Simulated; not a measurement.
# Gd₂InGe₂

The computed numbers are results of r²SCAN, scalar-relativistic (collinear spin) in a plane-wave PAW code at 500 eV, Γ-centred 4×4×6 mesh, 0.05 eV Gaussian smearing; PAW files: the program's generated set soft_2.

```xyz
10
Lattice="7.4453 0.0000 0.0000 0.0000 7.4453 0.0000 0.0000 0.0000 4.2265" Properties=species:S:1:pos:R:3 pbc="T T T"
Gd    1.3347    5.0574    2.1132
Gd    2.3880    1.3347    2.1132
Gd    6.1106    2.3880    2.1132
Gd    5.0574    6.1106    2.1132
In    0.0000    0.0000    0.0000
In    3.7227    3.7227    0.0000
Ge    2.8358    6.5584    0.0000
Ge    0.8869    2.8358    0.0000
Ge    4.6096    0.8869    0.0000
Ge    6.5584    4.6096    0.0000
```

The chain of runs began from a measured cell (COD), expanded in volume.

The geometry is fixed. Moments are started on Gd in several ways. Signs follow the order of those atoms.

The starts:
- ferromagnetic
- no spin polarisation
- antiferromagnetic in the cell, signs +-+-
- antiferromagnetic in the cell, signs ++--
- ferrimagnetic in the cell, signs +++-

**Question.** Which start ends lowest?

**Answer.** Lowest: antiferromagnetic in the cell, signs ++--.

```
                                    start  largest typed moment (μB)  ΔE (meV/atom)  gap on the mesh (eV)  P (GPa)  final spin moments (μB)
                            ferromagnetic                      7.80*            0.0                 metal     -0.1                  Gd 7.09
                     no spin polarisation                       0.00         3190.0                 metal      1.5                     none
antiferromagnetic in the cell, signs +-+-                       7.00            2.0                 metal      0.0           Gd 7.09, -7.09
antiferromagnetic in the cell, signs ++--                       7.00           -3.7                 metal     -0.2           Gd 7.12, -7.12
    ferrimagnetic in the cell, signs +++-                       7.00           -2.0                 metal      0.0     Gd 7.10, 7.13, -7.11
```

A star marks runs that didn't start from the typed moments alone: the program put its own moment for the open shell in their place.

The next distinct energy lies only 1.7 meV/atom above the lowest at one geometry; relaxing each state, or a finer mesh, could change the order.

The program noted a lower state or an instability beside: antiferromagnetic in the cell, signs +-+-; ferrimagnetic in the cell, signs +++-. The lower rows of the table may be what it saw.

The atoms aren't at rest in: no spin polarisation (forces up to 0.24 eV/Å); ferrimagnetic in the cell, signs +++- (forces up to 0.10 eV/Å), so relaxing would lower these rows.

The row without spin polarisation prices the pairing of the open shell's electrons, not a magnetic ordering energy.

Only orders that fit these small cells were tried, so the real crystal's order may be another.

Without a U the 4f levels of Gd lie too near the Fermi level, so their share of the states there, and what hangs on it, is overstated. No spin–orbit coupling, a notable omission for heavy elements. Site moments are of spin, integrated over atomic spheres.

The open shells may stand above their lowest state.

All spin-polarised solutions keep nearly the same local moment on Gd, as expected for a half-filled 4f shell of trivalent Gd. The small excess over the pure 4f value probably comes from polarised 5d states. The magnetic arrangements therefore differ mainly in how robust local moments are oriented, not in their size.

The energies follow the alignment within the closest Gd–Gd pairs, which lie along the cell diagonals. Both pairs are parallel in the ferromagnetic and +-+- states, one is antiparallel in +++-, and both are in ++--, the lowest. This suggests antiferromagnetic coupling within these pairs, with weaker net coupling between them, though the splittings are too small to make this firm. Because the 4f orbitals barely overlap, such coupling is expected to run through Gd 5d and other conduction states, and its sign can change with distance. The pairs are linked through triangles, so antiparallel alignment can't satisfy every contact if the couplings between pairs are antiferromagnetic too. These total energies alone can't separate short-range 5d exchange from longer-range conduction-electron coupling.

Run times: 7 of the runs behind this (inputs of 10 atoms) needed 25 s to 2.7 min of wall time each (median 41 s), on 4 threads of AMD EPYC 9R45 (Zen 5). For example: r2SCAN single point (5 runs), 25 to 53 s each; r2SCAN fixed-volume relaxation, 53 s. Launch command: `dft run input.yaml --threads 4 --pin off --max-ram 8192MiB --backend cpu --events-out ev --progress --plain --runs-dir out`. Each time covers all that its run computed. The hosts were shared with other jobs. The program was a development build.
